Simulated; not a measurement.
## CuAu3 under changes of volume

One of the cells (15.761 Å³/atom); the others are scaled copies at fixed shape and fractional positions:

```
Au Cu
1.0
     3.98000    0.00000    0.00000
     0.00000    3.98000    0.00000
     0.00000    0.00000    3.98000
Au Cu
3 1
Direct
  0.50000 0.50000 0.00000
  0.50000 0.00000 0.50000
  0.00000 0.50000 0.50000
  0.00000 0.00000 0.00000
```

```yaml
Program: an electronic-structure code
Functional: PBE
Potentials_or_basis: built-in PAW
Cutoff: "420 eV (not typed: the program's choice for these potentials)"
k_mesh: 7 × 7 × 7
Occupations: fermi-dirac, width 0.05 eV
Spin: no spin polarisation
```

| volume (Å³/atom) | energy over the lowest point (meV/atom) | pressure (GPa) |
| --- | --- | --- |
| 14.816 | ? | ? |
| 15.131 | 63.34 | 16.2 |
| 15.446 | 36.04 | 11.7 |
| 15.761 | 17.02 | 7.8 |
| 16.076 | 5.30 | 4.3 |
| 16.392 | 0.00 | 1.3 |
| 16.707 | 0.29 | -1.4 |

What does the run at 14.816 Å³/atom give?

Energy over the lowest point 100.06 meV/atom; pressure 21.3 GPa.

Worked out: A Birch-Murnaghan fit of order 3 (a polynomial in V^(-2/3)) to the other rows has its minimum at 16.53 Å³/atom with B0 = V·E''(V) = 141 GPa and B' = 5.9. It gives 100.12 meV/atom at 14.816 Å³/atom, against the run's 100.06, and -dE/dV = 21.3 GPa, against 21.3.

Energies are extrapolated to zero smearing.

Timing: 7 timed runs behind this (PBE single point; inputs of 4 atoms) took 1.1 to 2 s of wall time each (median 1.4 s), on 2 threads of Arm Neoverse V2. Launch command: `dft run input.yaml --threads 2 --pin off --max-ram 5120MiB --backend cpu --events-out ev --progress --plain --runs-dir out`. The hosts were shared, so the times are rough. The program was a development build.
